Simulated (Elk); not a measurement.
Runs of Elk 11.2.3 (patched build) on SrO. Symmetry: Fm-3m, No. 225, cubic system. Conventional cell: a = 5.133 Å, b = 5.133 Å, c = 5.133 Å, α = 90.00°, β = 90.00°, γ = 90.00°. Around Sr (site symmetry m-3m) lie 6 O at 2.57 Å. Around O (site symmetry m-3m) lie 6 Sr at 2.57 Å. 

| task | level | potentials or basis | k mesh | muffin-tin radii | gmaxvr | lmaxapw | nxlo | lorbcnd | rgkmax | mesh quality | gap on the mesh (eV) | V0 of scaled cells (Å³/atom) | B0 (GPa) |
| --- | --- | --- | --- | --- | --- | --- | --- | --- | --- | --- | --- | --- | --- |
| equation of state | PBE | APW+lo converged | 9 × 9 × 9 | Sr 2.6, O 1.8 bohr | 20 | 10 | 2 | yes | 10 | not flagged | - | 17.52 | 84 |
| equation of state | PBEsol | APW+lo converged | 9 × 9 × 9 | O 1.8, Sr 2.6 bohr | 20 | 10 | 2 | yes | 10 | not flagged | - | (b) | (a) |
| Wannier functions | PBE | APW+lo | 5 × 5 × 5 | O 1.8, Sr 2.6 bohr | 14 | 9 | - | - | 8 | coarse | 3.51 | - | - |
| single point | PBE | APW+lo converged | 9 × 9 × 9 | Sr 2.6, O 1.8 bohr | 20 | 10 | 2 | yes | 10 | not flagged | 3.37 | - | - |
| single point | PBE | APW+lo | 9 × 9 × 9 | Sr 2.6, O 1.8 bohr | 14 | 9 | - | - | 8 | not flagged | 3.38 | - | - |

Alike in all rows: no spin polarisation; cell as given; smearing fermi-dirac 0.05 eV.

Question: Estimate the missing entries.

Answer: (a) 94; (b) 16.80.

Caveats: some runs use coarse meshes; an odd mesh through Γ misses points on the zone boundary, where band edges often lie (some runs).

A k mesh can miss the band edges, and the runs leave out spin-orbit coupling on Sr.

Not every run made on this cell is shown here.

Cost: 5 timed runs behind this (inputs of 2 atoms) took 5.2 s to 5.1 min of wall time each (median 20 s), on 2 to 4 threads of various Arm Neoverse and Intel Xeon processors. Of these: PBE single point (3 runs), 5.2 s to 2.2 min each on 4 threads; PBEsol equation of state, 5.1 min on 2 threads. Launch command of the longest: `OMP_NUM_THREADS=2 elk`. Each time covers all that its run computed. The hosts were shared with other jobs.
